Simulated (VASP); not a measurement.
Wanted: the native input for a VASP 6.6.1 run.

```yaml
Task: single point
Functional: LDA
Potentials_or_basis: VASP PAW LDA potentials, release 64 (Ga_d, N)
Cutoff: 520 eV
k_mesh: 10 × 10 × 10
Occupations: gaussian, width 0.05 eV
Spin: no spin polarisation
Dipole_correction: no
Further_INCAR_settings: ALGO = Fast; EDIFF = 1e-06; NBANDS = 16
```

The structure of GaN lies in POSCAR:

```
GaN
1.0
    0.0000000000      2.2535006075      2.2535006075
    2.2535006075      0.0000000000      2.2535006075
    2.2535006075      2.2535006075      0.0000000000
Ga N
1 1
Direct
    0.0000000000      0.0000000000      0.0000000000
    0.7999223296      0.6002330113      0.7000776704
```

The cell comes from a database or a generator and needn't be the stable form of this composition.

The cell isn't the ideal one: atom 2 (N) moved by (-0.450, -0.225) A along x and z.

The input as run:

INCAR

```
  PREC = Accurate
  ENCUT = 520
  EDIFF = 1E-6
  ISMEAR = 0
  SIGMA = 0.05
  LREAL = F
  LASPH = T
  NELM = 100
  ALGO = Fast
  ISIF = 2
  LWAVE = F
  LCHARG = F
  NBANDS = 16
```

KPOINTS

```
Automatic mesh
0
Gamma
  10 10 10
```

Potentials or basis: VASP PAW LDA potentials, release 64 (Ga_d, N).

Launch:

```console
$ cat potpaw_LDA.64/Ga_d/POTCAR potpaw_LDA.64/N/POTCAR > POTCAR
$ mpirun -np 1 vasp_std > vasp.out
```

It gave:

```json
{
 "Pressure": "20.7 GPa",
 "Largest force": "9.521 eV/Å",
 "Band gap on the k mesh": "1.51 eV, direct"
}
```

Caveat: so large a pressure means that the cell lies far from this level's equilibrium, or that cutoff or potentials fall short; forces of over 1 eV/Å show positions far from the minimum, so gaps and moduli don't describe the material at rest.

Wall time 63 s on 1 thread of Intel(R) Xeon(R) 6975P-C (Granite Rapids), on a shared host, peak memory 0.27 GiB.
